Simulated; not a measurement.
# TlBiTe2 (R-3m): single point with PBE

Aim: the single point of TlBiTe2 with PBE.

Program: an electronic-structure code. These are calculated values, not measurements. Logs are shortened: lines on timing, memory, paths and dates and some standing lists are left out, and cuts for length are marked.

**1. Starting point**

The structure is trigonal, space group R-3m (No. 166). The conventional cell has a = 4.527 Å, b = 4.527 Å, c = 23.118 Å, α = 90.00°, β = 90.00°, γ = 120.00°. Bi (site symmetry -3m) has 6 Te at 3.25 Å as nearest neighbours. Around Tl (site symmetry -3m) lie 6 Te at 3.25 Å. Te (site symmetry 3m) has 3 Bi at 3.25 Å and 3 Tl at 3.25 Å as nearest neighbours.

**2. Single point, PBE**

Contents of input.yaml:

```yaml
crystal:
  lattice:
    - [2.2633308437, 1.3067346719, 7.7058774315]
    - [-2.2633308437, 1.3067346719, 7.7058774315]
    - [0.0, -2.6134693437, 7.7058774315]
  atoms:
    - { symbol: Bi, position: [0.5, 0.5, 0.5] }
    - { symbol: Tl, position: [0.0, 0.0, 0.0] }
    - { symbol: Te, position: [0.25, 0.25, 0.25] }
    - { symbol: Te, position: [0.75, 0.75, 0.75] }
kpoints:
  mp_grid: { grid: [4, 4, 4] }
scf:
  occupations: { method: fermi_dirac, width: 0.03 }
hamiltonian:
  xc: pbe
  pseudopotentials: { kind: all_electron, lapw: { basis_error: 0.002 } }
output:
  forces: true
  stress: true
  eigenvalues: true
```

Potentials or basis: all-electron LAPW, scalar-relativistic.

Launch:

```sh
$ dft run input.yaml --threads 2 --pin off --max-ram 6144MiB --backend cpu --events-out ev --progress --plain --runs-dir out
```

What it wrote:

```text
Warning: RAYON_NUM_THREADS=2 ignored (pool sized by the plan → 2); use --threads N
LAPW: plane waves up to 6.537 Å⁻¹, error target 2.0e-3 eV per atom; small_component_spin mean_spin; Te in spheres of 1.579 Å, 24 of its electrons in bands, Dirac shells []; Tl in spheres of 1.667 Å, 35 of its electrons in bands, Dirac shells []; Bi in spheres of 1.667 Å, 37 of its electrons in bands, Dirac shells [] (how accurate: hamiltonian.pseudopotentials.lapw.basis_error, Limitations)
Engine: dft, aarch64-unknown-linux-gnu
Pseudopotentials: kind: all_electron
Pseudopotential: Bi, LAPW, valence charge 37, lapw/all_electron/scalar/gaussian/Bi, Koelling and Harmon's equation, gaussian nucleus
Pseudopotential: Tl, LAPW, valence charge 35, lapw/all_electron/scalar/gaussian/Tl, Koelling and Harmon's equation, gaussian nucleus
Pseudopotential: Te, LAPW, valence charge 24, lapw/all_electron/scalar/gaussian/Te, Koelling and Harmon's equation, gaussian nucleus
Functional definition: PBE
  parameter kappa = 0.804
  parameter beta = 0.06672455060314922
  exchange = pbe_x(kappa = kappa, mu = beta*pi^2/3)
  correlation = pbe_c(beta = beta)
Crystal: 4 atoms, lattice volume = 136.744 Å³
Basis set: ecut = 162.82701885460025 eV, 665 PW (Γ), FFT grids on a1−a3, a2−a3, a3, exchange–correlation at level 2
Bands: 72, of which v1, the nominal top of the filled ones, is band 60 counted from 1 (59 counted from 0)
Symmetry: 12 space group operations
Space group: R-3m (ITA 166), of the structure as read, at distance tolerance 5.2e-5 Å
k-points: 13 of 64
Non-local potential: Bi, projectors of the file, none
[... 17 lines left out ...]
SCF 1 converged in 9 iterations: F = -1506251.995584 eV  dr2 = 9.68e-8
SCF converged after 9 iterations
Free energy (F): -1506251.995584 eV
Harris-Foulkes:  -1506251.995584 eV  (|F-HF|=5.12e-8)
Internal energy: -1506251.995078 eV  (E = F + TS)
E sigma→0 (E₀):  -1506251.995331 eV
Entropy (-TS):   -0.000506 eV (-0.127 meV/atom)
Fermi energy:    11.972263 eV
--- Per-component energies (eV) ---
  E_band       = -6870.803933
  E_kinetic    = 1701091.849889
  E_xc         = -30744.590606
  E_electrostatic = -3176599.254361  (all electrons and nuclei)
  E_smearing   = -0.000506  (= −TS)
  E_closure    = 0.000000  (closes the sum)
  E_atoms      = -1506238.580336  (free atoms, spherical and without spin; not in F)
  Σ components = -1506251.995584   (vs F -1506251.995584, Δ=0.00e0)
  Basis errors (estimates in eV, not in F): energy 6.5e-4 per atom: plane waves 5.9e-4 (3.3e-4 summed), levels above the bands 9.1e-112, relativity 6.7e-8, radial functions 6.0e-5, core shells 1.4e-8; eigenvalues (radial functions only) 6.5e-5; not estimated: angular momenta, meshes, grids; target (lapw.basis_error) 2.0e-3; muffin-tin radii Te 1.579 Å, Tl 1.667 Å, Bi 1.667 Å
--- Forces (eV/Å), atoms counted from 1 ---
  atom   1  Bi     0.00000000     0.00000000     0.00000000
  atom   2  Tl     0.00000000     0.00000000     0.00000000
  atom   3  Te    -0.00000000    -0.00000000    -0.88508721
  atom   4  Te     0.00000000     0.00000000     0.88508721
  max |Σ_I F_I| component: 1.16e-18 eV/Å
--- Stress (GPa, compression-positive) ---
        1.124448       0.000000       0.000000
        0.000000       1.124448      -0.000000
        0.000000      -0.000000       0.018790
  P = ⅓ Tr σ = 0.7559 GPa (7.559 kbar)
--- Band table (eV; the first three rows and the last of 13) ---
  k-point 0: bands = ["-147.4277", "-147.4277", "-141.9244", "-137.0612", "-137.0604", "-137.0579", "-137.0579", "-137.0568", "-137.0568", "-137.0568", "-114.4616", "-97.7665", "-97.7657", "-97.7640", "-97.7640", "-97.7632", "-97.7631", "-97.7631", "-97.4676", "-97.4676", "-97.4640", "-97.4640", "-97.4640", "-97.4640", "-80.1840", "-80.1840", "-80.1724", "-59.7027", "-59.7027", "-59.6973", "-24.7949", "-24.7949", "-24.7946", "-24.7946", "-24.7935", "-24.7933", "-24.7896", "-24.7896", "-24.7894", "-24.7894", "-11.5414", "-11.5414", "-11.5260", "-11.5246", "-11.5246", "-0.9547", "0.6935", "0.6935", "0.7434", "0.7663", "0.7663", "0.8361", "2.1628", "6.6791", "9.7708", "10.0625", "10.0625", "10.7434", "10.7434", "11.8910", "12.2119", "12.5242", "12.5242", "15.8611", "16.1752", "16.1752", "17.0501", "17.4863", "17.4863", "18.9720", "19.1687", "19.5579"]
  k-point 1: bands = ["-147.4277", "-147.4277", "-141.9244", "-137.0612", "-137.0604", "-137.0579", "-137.0579", "-137.0568", "-137.0568", "-137.0568", "-114.4616", "-97.7665", "-97.7657", "-97.7640", "-97.7640", "-97.7632", "-97.7631", "-97.7631", "-97.4676", "-97.4676", "-97.4640", "-97.4640", "-97.4640", "-97.4640", "-80.1840", "-80.1840", "-80.1724", "-59.7027", "-59.7027", "-59.6973", "-24.7949", "-24.7949", "-24.7948", "-24.7946", "-24.7933", "-24.7931", "-24.7895", "-24.7894", "-24.7892", "-24.7891", "-11.5424", "-11.5369", "-11.5278", "-11.5253", "-11.5235", "-0.5037", "0.4167", "0.7066", "0.7445", "0.7691", "0.7772", "1.2943", "2.1098", "6.0472", "8.0929", "9.4743", "9.5768", "10.1758", "10.2624", "11.1764", "12.8077", "13.4597", "13.7549", "15.4628", "15.9177", "16.4568", "16.6312", "18.0495", "18.6065", "19.0564", "19.5558", "19.9839"]
  k-point 2: bands = ["-147.4277", "-147.4277", "-141.9244", "-137.0612", "-137.0604", "-137.0579", "-137.0579", "-137.0568", "-137.0568", "-137.0568", "-114.4616", "-97.7665", "-97.7657", "-97.7640", "-97.7640", "-97.7632", "-97.7631", "-97.7631", "-97.4676", "-97.4676", "-97.4640", "-97.4640", "-97.4640", "-97.4640", "-80.1840", "-80.1840", "-80.1724", "-59.7027", "-59.7027", "-59.6973", "-24.7950", "-24.7950", "-24.7947", "-24.7947", "-24.7930", "-24.7930", "-24.7895", "-24.7894", "-24.7888", "-24.7888", "-11.5438", "-11.5323", "-11.5307", "-11.5259", "-11.5207", "0.1909", "0.4054", "0.7096", "0.7343", "0.7844", "0.7987", "1.5345", "1.6395", "5.6241", "7.9672", "8.6225", "9.0446", "9.5632", "9.6609", "9.8004", "13.8767", "14.0232", "15.0851", "15.1275", "15.9378", "16.3172", "16.7738", "16.8697", "20.5922", "20.9171", "21.2275", "21.6872"]
  k-point 12: bands = ["-147.4277", "-147.4277", "-141.9244", "-137.0612", "-137.0604", "-137.0579", "-137.0579", "-137.0568", "-137.0568", "-137.0568", "-114.4616", "-97.7665", "-97.7657", "-97.7640", "-97.7640", "-97.7632", "-97.7631", "-97.7631", "-97.4676", "-97.4676", "-97.4640", "-97.4640", "-97.4640", "-97.4640", "-80.1840", "-80.1840", "-80.1724", "-59.7027", "-59.7027", "-59.6973", "-24.7948", "-24.7948", "-24.7947", "-24.7947", "-24.7934", "-24.7934", "-24.7895", "-24.7895", "-24.7895", "-24.7895", "-11.5414", "-11.5414", "-11.5259", "-11.5246", "-11.5246", "-0.8248", "0.3528", "0.6935", "0.6935", "0.7444", "0.7663", "0.7663", "2.7864", "6.1212", "10.1325", "10.1325", "10.5266", "10.5510", "10.5510", "10.9166", "12.9336", "12.9336", "13.3702", "14.5529", "15.3466", "15.3466", "17.3836", "17.6187", "18.1586", "18.1586", "18.9584", "18.9584"]
```

Run time: 12 s. Hardware: 2 threads of Arm Neoverse V1, shared host; peak memory 0.41 GiB.

Results:

```
Free energy            : -1506251.9956 eV
Pressure               : 0.8 GPa
Largest force          : 0.885 eV/Å
Band gap on the k mesh : 0.20 eV, indirect (least direct gap 0.32 eV)
```

Forces in eV/Å, atoms in the order of the input:
```
Bi   0.000  0.000  0.000
Tl   0.000  0.000  0.000
Te   0.000  0.000 -0.885
Te   0.000  0.000  0.885
```

Caveat: spin-orbit coupling is left out, which as a rule narrows the gap of such compounds by several tenths of an eV; the cell's inner coordinates are idealised or old, which leaves forces on the atoms. A k mesh can miss the band edges.
